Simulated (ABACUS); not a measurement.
# P2Ru (Pnnm) in ABACUS: single point with PBEsol

Aim: the single point of P2Ru with PBEsol.

Program: ABACUS 3.10.1. These are calculated values, not measurements. Logs are shortened: lines on timing, memory, paths and dates and some standing lists are left out, and cuts for length are marked.

## (1) Starting point

The structure is orthorhombic, space group Pnnm (No. 58). Conventional cell: a = 5.117 Å, b = 5.891 Å, c = 2.871 Å, α = 90.00°, β = 90.00°, γ = 90.00°. Around Ru (site symmetry 2/m) lie 6 P at 2.35 to 2.37 Å. P (site symmetry m) is surrounded by 1 P at 2.23 Å and 3 Ru at 2.35 to 2.37 Å.

## (2) Single point, PBEsol

Input file INPUT:

```
INPUT_PARAMETERS
suffix              P2Ru
calculation         scf
basis_type          pw
pseudo_dir          ./
latname             so
symmetry            1
dft_functional      pbesol
ecutwfc             40
pseudo_rcut         10
nspin               1
nbands              38
ks_solver           dav
smearing_method     fd
smearing_sigma      0.00367493
scf_thr             1e-08
scf_nmax            100
mixing_type         broyden
mixing_beta         0.7
cal_force           1
cal_stress          1
ecutrho             320
out_chg             1
out_pot             2
out_elf             0
kpar                4
```

Input file STRU:

```
ATOMIC_SPECIES
Ru 101.0700 ru_pbe_v1.2.uspp.F.UPF
P 30.9738 p_pbe_v1.5.uspp.F.UPF

LATTICE_CONSTANT
9.6695396071

LATTICE_PARAMETERS
1.1513807188 0.5610623620

ATOMIC_POSITIONS
Direct

Ru
0.0
2
0.5000000000 0.5000000000 0.5000000000 1 1 1
0.0000000000 0.0000000000 0.0000000000 1 1 1

P
0.0
4
0.3383000000 0.8727000000 0.5000000000 1 1 1
0.6617000000 0.1273000000 0.5000000000 1 1 1
0.8383000000 0.6273000000 0.0000000000 1 1 1
0.1617000000 0.3727000000 0.0000000000 1 1 1
```

Input file KPT:

```
K_POINTS
0
Gamma
4 4 7 0 0 0
```

Potentials or basis: GBRV ultrasoft 1.5 PBE, plane waves.

On the command line:

```console
OMP_NUM_THREADS=1 mpirun -np 4 abacus > log
```

running log:

```text
ABACUS v3.10.1

               Atomic-orbital Based Ab-initio Computation at UStc

 ------------------------------------------------------------------------------------

 READING GENERAL INFORMATION
                           global_out_dir = OUT.P2Ru/
                           global_in_card = INPUT
                               pseudo_dir = ./
                              orbital_dir =
                                    DSIZE = 4
                                    GSIZE = 1

 READING UNITCELL INFORMATION
                                    ntype = 2
                  lattice constant (Bohr) = 9.66954
              lattice constant (Angstrom) = 5.1169

 READING ATOM TYPE 1
                               atom label = Ru
                      L=0, number of zeta = 1
                      L=1, number of zeta = 1
                      L=2, number of zeta = 1
             number of atom for this type = 2

 READING ATOM TYPE 2
                               atom label = P
                      L=0, number of zeta = 1
                      L=1, number of zeta = 1
                      L=2, number of zeta = 1
             number of atom for this type = 4

                        TOTAL ATOM NUMBER = 6
DIRECT COORDINATES
    atom                   x                   y                   z     mag                  vx                  vy                  vz
taud_Ru1            0.5000000000        0.5000000000        0.5000000000  0.0000        0.0000000000        0.0000000000        0.0000000000
taud_Ru2            0.0000000000        0.0000000000        0.0000000000  0.0000        0.0000000000        0.0000000000        0.0000000000
taud_P1            0.3383000000        0.8727000000        0.5000000000  0.0000        0.0000000000        0.0000000000        0.0000000000
taud_P2            0.6617000000        0.1273000000        0.5000000000  0.0000        0.0000000000        0.0000000000        0.0000000000
taud_P3            0.8383000000        0.6273000000        0.0000000000  0.0000        0.0000000000        0.0000000000        0.0000000000
taud_P4            0.1617000000        0.3727000000        0.0000000000  0.0000        0.0000000000        0.0000000000        0.0000000000

                          Volume (Bohr^3) = 584.047
                             Volume (A^3) = 86.5467

 Lattice vectors: (Cartesian coordinate: in unit of a_0)
                   +1                  +0                  +0
                   +0            +1.15138                  +0
                   +0                  +0           +0.561062
 Reciprocal vectors: (Cartesian coordinate: in unit of 2 pi/a_0)
                   +1                  -0                  +0
                   -0           +0.868522                  -0
                   +0                  -0            +1.78233
 The esolver type has been set to : ksdft_pw

                PAO radial cut off (Bohr) = 10

 Read in pseudopotential file is ru_pbe_v1.2.uspp.F.UPF
                     pseudopotential type = US
          exchange-correlation functional = PBE
                 nonlocal core correction = 1
                        valence electrons = 16
                                     lmax = 2
                           number of zeta = 5
                     number of projectors = 6
                           L of projector = 0
                           L of projector = 0
                           L of projector = 1
                           L of projector = 1
                           L of projector = 2
                           L of projector = 2
 XC functional updated to : pbesol
          exchange-correlation functional = PBESOL
                PAO radial cut off (Bohr) = 10

 Read in pseudopotential file is p_pbe_v1.5.uspp.F.UPF
                     pseudopotential type = US
          exchange-correlation functional = PBE
                 nonlocal core correction = 1
                        valence electrons = 5
                                     lmax = 2
                           number of zeta = 2
                     number of projectors = 6
                           L of projector = 0
                           L of projector = 0
                           L of projector = 1
                           L of projector = 1
                           L of projector = 2
                           L of projector = 2
 XC functional updated to : pbesol
          exchange-correlation functional = PBESOL
     initial pseudo atomic orbital number = 42

 SETUP THE ELECTRONS NUMBER
            electron number of element Ru = 16
      total electron number of element Ru = 32
             electron number of element P = 5
       total electron number of element P = 20
            AUTOSET number of electrons:  = 52
                           occupied bands = 26
                                   NBANDS = 38
                                   NLOCAL = 54

%%%%%%%%%%%%%%%%%%%%%%%%%%%%%%%%%%%%%%%%%%%%%%%%%%%%%%%%%%%%%%%%%%%%%%%%%%%%%%%%%%%%%%%%%%%%%%%%%%%%%%%%%%
 Warning: the number of valence electrons in pseudopotential > 8 for Ru: [Kr] 4d7 5s1
 Pseudopotentials with additional electrons can yield (more) accurate outcomes, but may be less efficient.
[... 102 lines left out ...]
                     BRAVAIS LATTICE NAME = 08. Orthorhombic P(simple)
                                    ibrav = 8
                       right hand lattice = 1
(for k-lattice: )
                             BRAVAIS TYPE = 8
                     BRAVAIS LATTICE NAME = 08. Orthorhombic P(simple)
                                    ibrav = 8
                       right hand lattice = 1
                        ROTATION MATRICES = 8
                               nkstot_ibz = 36
K-POINTS REDUCTION ACCORDING TO SYMMETRY
     IBZ    DIRECT_X    DIRECT_Y    DIRECT_Z  WEIGHT  ibz2bz
       1  0.00000000  0.00000000  0.00000000  0.0089       0
       2  0.25000000  0.00000000  0.00000000  0.0179       1
       3  0.50000000  0.00000000  0.00000000  0.0089       2
       4  0.00000000  0.25000000  0.00000000  0.0179       4
       5  0.25000000  0.25000000  0.00000000  0.0357       5
       6  0.50000000  0.25000000  0.00000000  0.0179       6
[... 22 lines left out ...]
      29  0.25000000  0.00000000  0.42857143  0.0357      49
      30  0.50000000  0.00000000  0.42857143  0.0179      50
[... 6 further k points ...]

                               nkstot now = 36
[... K-POINTS DIRECT COORDINATES: 36 rows ...]

           k-point number in this process = 9
       minimum distributed K point number = 9
[... stars of the k points ...]

[... K-POINTS CARTESIAN COORDINATES: 9 rows ...]

[... K-POINTS DIRECT COORDINATES: 9 rows ...]

 SETUP PLANE WAVES FOR WAVE FUNCTIONS
     energy cutoff for wavefunc (unit:Ry) = 40
              fft grid for wave functions = [ 40, 45, 24 ]
                    number of plane waves = 3049
                         number of sticks = 387

 PARALLEL PW FOR WAVE FUNCTIONS
     PROC   COLUMNS(POT)             PW
        1            387           3049
 --------------- sum -------------------
        1            387           3049

 SETUP NONLOCAL PSEUDOPOTENTIALS IN PLANE WAVE BASIS
 Ru non-local projectors:
 projector 1 L=0
 projector 2 L=0
 projector 3 L=1
 projector 4 L=1
 projector 5 L=2
 projector 6 L=2
 P non-local projectors:
 projector 1 L=0
 projector 2 L=0
 projector 3 L=1
 projector 4 L=1
 projector 5 L=2
 projector 6 L=2
      TOTAL NUMBER OF NONLOCAL PROJECTORS = 108

 Init Non-Local PseudoPotential table :
 Init Non-Local-Pseudopotential done.

                                     npwx = 2540

 Make real space PAO into reciprocal space.
       max mesh points in Pseudopotential = 787
     dq(describe PAO in reciprocal space) = 0.01
                                    max q = 763

 number of pseudo atomic orbitals for Ru is 5
WARNING: norm of atomic wavefunction # 4 of atomic type Ru is 0.999992, renormalized
WARNING: norm of atomic wavefunction # 5 of atomic type Ru is 0.999661, renormalized

 number of pseudo atomic orbitals for P is 2
WARNING: norm of atomic wavefunction # 2 of atomic type P is 0.999973, renormalized

 -------------------------------------------
 SELF-CONSISTENT
 -------------------------------------------
                                 init_chg = atomic

 PW ALGORITHM --------------- ION=   1  ELEC=   1--------------------------------

 Density error is 3.12046721107
                          Error Threshold = 0.01
----------------------------------------------------------
     Energy           Rydberg                 eV
----------------------------------------------------------
 E_KohnSham     -448.5732428926      -6103.1520736773
 E_Harris       -480.4986080862      -6537.5189510415
 E_Fermi        1.1679704663         15.8910534379
----------------------------------------------------------
[... 75 lines left out ...]
 Density error is 1.67894984817e-09
                          Error Threshold = 1.57469934773e-10
----------------------------------------------------------
     Energy           Rydberg                 eV
----------------------------------------------------------
 E_KohnSham     -450.2451438192      -6125.8994527703
 E_KS(sigma->0) -450.2451371604      -6125.8993621729
 E_Harris       -450.2449774386      -6125.8971890464
 E_band         -17.9197212244       -243.8103152228
 E_one_elec     -159.4514608449      -2169.4484219144
 E_Hartree      107.6845519941       1465.1234936964
 E_xc           -75.3167009724       -1024.7362877865
 E_Ewald        -323.1615206784      -4396.8380555711
 E_entropy(-TS) -0.0000133176        -0.0001811948
 E_descf        0.0000000000         0.0000000000
 E_exx          0.0000000000         0.0000000000
 E_Fermi        1.0396874150         14.1456729833
----------------------------------------------------------

 charge density convergence is achieved
 final etot is -6125.8994528 eV
 EFERMI = 14.145672983 eV
The vacuum level is 11.651255252 eV

 STATE ENERGY(eV) AND OCCUPATIONS    NSPIN == 1
 1/9 kpoint (Cartesian) = 0.0000 0.0000 0.0000 (2511 pws)
       1       -58.3712      0.0178571
       2       -58.3707      0.0178571
       3       -28.5490      0.0178571
       4       -28.5450      0.0178571
       5       -28.3916      0.0178571
       6       -28.3904      0.0178571
[... 230 lines left out ...]
      37        21.5350    2.34436e-66
      38        21.5350    2.34436e-66

[... levels at 3 further k points ...]

------------------------------------------------------------------------------------------
 TOTAL-FORCE (eV/Angstrom)
------------------------------------------------------------------------------------------
                       Ru1         0.0000000000         0.0000000000         0.0000000000
                       Ru2         0.0000000000         0.0000000000         0.0000000000
                        P1        -0.1302262774        -0.1327268020         0.0000000000
                        P2         0.1302262774         0.1327268020         0.0000000000
                        P3        -0.1302262774         0.1327268020         0.0000000000
                        P4         0.1302262774        -0.1327268020         0.0000000000
------------------------------------------------------------------------------------------

----------------------------------------------------------------
 TOTAL-STRESS (KBAR)
----------------------------------------------------------------
       -17.3483685963         0.0000000000         0.0000000000
         0.0000000000       -22.3117566369         0.0000000000
         0.0000000000         0.0000000000       -16.0025724838
----------------------------------------------------------------
 TOTAL-PRESSURE: -18.554233 KBAR

 --------------------------------------------
 !FINAL_ETOT_IS -6125.8994527703271160 eV
 --------------------------------------------
```

Run time: 2.9 min. Hardware: 4 MPI ranks of Intel Xeon at 2.50GHz (Skylake/Cascade Lake), shared host; peak memory 1.2 GiB.

What came out:

```yaml
Free_energy: -6125.8995 eV
Pressure: -1.9 GPa
Largest_force: 0.186 eV/Å
Band_gap_on_the_k_mesh: 0.54 eV, indirect (least direct gap 1.03 eV)
```

Forces in eV/Å, atoms in the order of the input:
```
Ru   0.000  0.000  0.000
Ru   0.000  0.000  0.000
P   -0.130 -0.133  0.000
P    0.130  0.133  0.000
P   -0.130  0.133  0.000
P    0.130 -0.133  0.000
```

Caveat: there are fewer bands than atomic start orbitals, so a level may be missed at k points of high symmetry; the potentials were made for another functional, which shifts forces and pressure; an odd mesh through Γ misses points on the zone boundary, where band edges often lie.
